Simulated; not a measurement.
Crystal: YSi.

```xyz
4
Lattice="2.1433 -5.2838 0.0000 2.1433 5.2838 0.0000 0.0000 0.0000 3.8337" Properties=species:S:1:pos:R:3 pbc="T T T"
Y     2.1433   -3.7977    0.9584
Y     2.1433    3.7977    2.8752
Si    2.1433   -0.7981    0.9584
Si    2.1433    0.7981    2.8752
```

The cell is a database's computed one.

Base run:

* Program: an electronic-structure code
* Functional: PBE
* Potentials or basis: built-in PAW
* Cutoff: 350 eV
* Density cutoff: 1400 eV
* k mesh: 7 × 7 × 7
* Occupations: fermi-dirac, width 0.05 eV
* Spin: no spin polarisation

Its results: band gap on the k mesh none (metal or under the smearing width); pressure 0.0 GPa; largest force 0.051 eV/Å.

**Question.** The run is repeated on the same cell with these changes: functional from PBE to RPBE; cutoff from 350 eV to 420 eV (not typed: the program's choice for these potentials). What comes out?

**Answer.** Band gap on the k mesh none (metal or under the smearing width); pressure 1.9 GPa; largest force 0.046 eV/Å.

RPBE binds less tightly than PBE, so the same cell stands under more pressure.

Caveats: the cutoff lies under the one recommended for these potentials (some runs); the PAW data sets come from PBE, with cores solved anew for the run's functional, which leaves a small shift of forces and pressure (some runs).

Wall times with 4 atoms in the input: PBE single point, 4 s; RPBE band structure, 13 s. They ran on 2 threads of Arm Neoverse N1. Launch command: `dft run input.yaml --threads 2 --pin off --max-ram 5120MiB --backend cpu --events-out ev --progress --plain --runs-dir out`. Each time covers all that its run computed. The hosts were shared with other jobs. The program was a development build.
